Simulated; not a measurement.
## Carriers in BaS (Fm-3m)

```
Ba S
1.0
     0.00000    3.21270    3.21270
     3.21270    0.00000    3.21270
     3.21270    3.21270    0.00000
Ba S
1 1
Cartesian
  0.0000 0.0000 0.0000
  3.2127 3.2127 3.2127
```

Conventional cell: a = 6.425 Å, b = 6.425 Å, c = 6.425 Å, α = 90.00°, β = 90.00°, γ = 90.00°. Ba (atom 1) has 6 S at 3.21 Å as nearest neighbours. Around S (atom 2) lie 6 Ba at 3.21 Å.

Unless marked otherwise, the numbers come from r²SCAN, all-electron LAPW, scalar-relativistic. k mesh 8×8×8, fixed occupations, basis error target 1 meV/atom. The cell was relaxed by PAW under this functional.

Extrema are searched on a 12×12×12 mesh and refined by Newton steps; masses come from band slopes 0.005 Å⁻¹ away, 1/m* = (1/ħ²) d²E/dk², negative for holes (the finite step makes the lightest masses up to about 3 % heavy). k is in units of the reciprocal vectors.

Question: Where are the band edges, and is the gap direct?

Answer: The valence maximum lies at Gamma (0.000, 0.000, 0.000) and the conduction minimum at X (0.000, -0.500, -0.500), so the generalised Kohn-Sham gap of 2.579 eV is indirect; the least direct gap on the mesh is 2.694 eV. A further valence extremum at X (0.000, -0.500, -0.500) lies 0.115 eV from the edge (3 equivalent points).

Question: What are the electron masses at the edge?

Answer: The principal masses are 0.335, 0.335, 1.25 mₑ. One valley has a density-of-states mass (m₁m₂m₃)^(1/3) = 0.52; 3 valleys give N^(2/3) times that, 1.08; the direction-averaged conductivity mass 3/Σ(1/mᵢ) is 0.444 mₑ.

Question: Several bands lie at or near the hole edge, or its surface isn't an ellipsoid. What are the masses by direction?

Answer: 

```
direction  branch from the edge  its level at the point (eV from the edge)   m*/mₑ
      100                     1                                      0.000   -2.81
      100                     2                                      0.000   -2.81
      100                     3                                      0.000  -0.242
      110                     1                                      0.000   -2.81
      110                     2                                      0.000  -0.623
      110                     3                                      0.000  -0.347
      111                     1                                      0.000  -0.841
      111                     2                                      0.000  -0.841
      111                     3                                      0.000  -0.405
     11-2                     1                                      0.000   -1.29
     11-2                     2                                      0.000  -0.995
     11-2                     3                                      0.000  -0.326
```

Question: Along the Cartesian direction 100 the conduction slope is 0.03048 eV·Å one step out. What is it four steps out, and what does that say?

Answer: 0.1219 eV·Å, 3.999 times the first; a parabola would give 4, so the band is nearly parabolic here.

Question: What electronic dielectric constant and refractive index follow from the same bands (independent particles)?

Answer: ε∞ = (4.66, 4.66, 4.66), so n ≈ √ε∞ = 2.16 (mean over directions) well under the gap and the normal reflectivity is ((n − 1)/(n + 1))² = 0.135. Local fields, left out here, lower ε∞ by several per cent.

Question: What gap does PAW give in the same cell?

Answer: 2.579 eV, 0 meV from the LAPW value.

Question: Cells strained by ±0.5 % (all lengths, zz alone, equal engineering shears γ in yz, zx, xy; ions relaxed) give deformation potentials. How do the edge levels move, in eV per unit strain against the centre of the top valence set?

Answer: 

```tsv
point	k	side	bands	level (eV)	d/dlnV	d/dε_zz	d/dγ	split/ε_zz	split/γ
Gamma	0.00 0.00 0.00	valence	3	0.000	0.00	0.00	0.00*	2.99	3.63
Gamma	0.00 0.00 0.00	conduction	1	4.220	-5.38	-5.37	-0.26*	–	–
X	0.00 -0.50 -0.50	valence	2	-0.115	-0.60	-1.22	0.00*	3.64	2.76
X	0.00 -0.50 -0.50	conduction	1	2.579	1.38	1.07	0.00*	–	–
X	-0.50 -0.50 0.00	valence	2	-0.115	-0.60	0.65	0.00*	0.00	2.76
X	-0.50 -0.50 0.00	conduction	1	2.579	1.38	1.99	0.00*	–	–
L	-0.50 0.00 0.00	valence	2	-0.982	1.73	1.73	-1.33	0.66	5.94
L	-0.50 -0.50 -0.50	valence	2	-0.982	1.73	1.73	3.98	0.66	0.00
```

For the triplet at Γ the single level moves against the pair by 3bε_zz and by 3√3 d (γ/2), so b = -1.00 eV and d = -1.40 eV.

Sets with another level within 0.15 eV are left out, since it mixes in under strain; the reference set stays in any case. Entries marked * vanish by symmetry to first order; what they show is the residue of the finite step. These cells use a basis error target of 0.5 meV/atom.

Limits of these numbers: no spin-orbit coupling on heavy atoms; semilocal gaps are low, and what follows the gap (onsets, screening, light masses) shifts with it; without spin-orbit coupling, bands that meet at the valence top are not the light and heavy holes of experiment; the frozen-core PAW files of the compared runs were fitted under PBE, their cores solved anew for this functional.

Cost: 12 timed runs behind this (inputs of 2 atoms) needed 2.7 to 21 s of wall time each (median 6 s), on one thread of AMD EPYC 9R45 (Zen 5). Among them: r2SCAN band structure, 21 s. Launch command: `dft run input.yaml --threads 1 --pin off --max-ram 3072MiB --backend cpu --events-out ev --progress --plain --runs-dir out`. The hosts were shared with other jobs. The program was a development build.
